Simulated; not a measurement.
Runs of the program on BaHCl. Symmetry: P4/nmm, No. 129, tetragonal system. Conventional cell: a = 4.408 Å, b = 4.408 Å, c = 7.202 Å, α = 90.00°, β = 90.00°, γ = 90.00°. Ba (site symmetry 4mm) is surrounded by 4 H at 2.69 Å. Cl (site symmetry 4mm) has 5 Ba at 3.13 to 3.27 Å and 4 H at 3.35 Å as nearest neighbours. Around H (site symmetry -4m2) lie 4 Ba at 2.69 Å.

```tsv
task	level	cutoff (eV)	basis error allowed	gap on the mesh (eV)	pressure (GPa)	largest force (eV/Å)
band structure	LDA	135	0.002 eV/atom	(a)	-3.1	0.21
single point	PBEsol	147	0.001 eV/atom	3.11	-1.6	0.28
band structure	r2SCAN	136	0.002 eV/atom	(b)	0.1	0.37
band structure	PBEsol	135	0.002 eV/atom	3.11	-1.6	0.28
```

Alike in all rows: potentials or basis all-electron LAPW, scalar-relativistic; no spin polarisation; cell as given; k mesh 6 × 6 × 4; smearing fermi-dirac 0.05 eV.

Problem. Estimate the missing entries.

Solution. (a) 2.99; (b) 3.65.

Caveats: spin-orbit coupling is left out, which moves the levels of the heavy elements.

A k mesh can miss the band edges, and the runs leave out spin-orbit coupling on Ba.

Not every run made on this cell is shown here.

Run times: 4 timed runs behind this (inputs of 6 atoms) needed 7.7 to 24 s of wall time each, on 4 threads of Intel Xeon Platinum 8375C (Ice Lake) or Intel Xeon at 2.5 GHz (Skylake/Cascade Lake). The hosts were shared with other jobs. The program was a development build.
